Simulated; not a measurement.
Below is a relaxed structure of CdS₂. The cell was found from a structure generator's guess, not taken from experiment.

Level of theory: DFT PBE, scalar-relativistic, plane waves, PAW. Cutoff 420 eV, Γ-centred mesh, Gaussian smearing, no spin polarisation.

```cif
data_structure
_symmetry_space_group_name_H-M 'P 1'
_symmetry_Int_Tables_number 1
_cell_length_a 4.6083
_cell_length_b 4.6083
_cell_length_c 7.9318
_cell_angle_alpha 90.000
_cell_angle_beta 90.000
_cell_angle_gamma 123.616
_cell_volume 140.27
loop_
_atom_site_label
_atom_site_type_symbol
_atom_site_fract_x
_atom_site_fract_y
_atom_site_fract_z
_atom_site_occupancy
Cd1 Cd 0.71148 0.28852 0.25000 1
Cd2 Cd 0.28852 0.71148 0.75000 1
S1 S 0.50000 0.50000 0.00000 1
S2 S 0.50000 0.50000 0.50000 1
S3 S 0.01220 0.98780 0.25000 1
S4 S 0.98780 0.01220 0.75000 1
```

The zero of energy is the elements' standard structures at the same level; no fitted shifts are applied.

**Question.** What space group does it have?

**Answer.** Cmcm (No. 63). Conventional cell: a = 4.354 Å, b = 8.123 Å, c = 7.932 Å. Cd is surrounded by 1 S at 2.44 Å and 4 S at 2.62–2.71 Å; S on a site of symmetry 2/m has 2 Cd at 2.62 Å and 4 S at 2.95 Å; around S on a site of symmetry m2m lie 1 Cd at 2.44 Å, 2 Cd at 2.71 Å and 4 S at 2.95 Å.

**Question.** What is its formation energy per atom?

**Answer.** +0.20 eV/atom. It can't be a ground state, since the elements alone are lower.

**Question.** Is it a metal?

**Answer.** Yes, bands cross the Fermi level on the 10×10×6 mesh.

The last run used a 10×10×6 mesh (in the run's order of axes) for its 6-atom cell and Gaussian smearing of 0.10 eV. The reference form of S is held partly by dispersion forces, which this level lacks. A structure relaxed within its symmetry needn't be a true minimum. Another cell of CdS2 relaxed alike, in Pa-3 (a Materials Project cell), lies 0.54 eV/atom lower, so this cell isn't the stable form at this level.

Wall times, where recorded: PBE single point (6 atoms), 7 s; PBE cell relaxation (3 runs, 6 to 12 atoms), 63 s to 4.8 min each. They ran on one thread of Intel Xeon at 2.7 GHz. Launch command: `dft run input.yaml --threads 1 --pin off --max-ram 2560MiB --backend cpu --events-out ev --progress --plain --runs-dir out`. The times give a sense of scale, and aren't a controlled comparison. The hosts were shared, and the program was a development build.
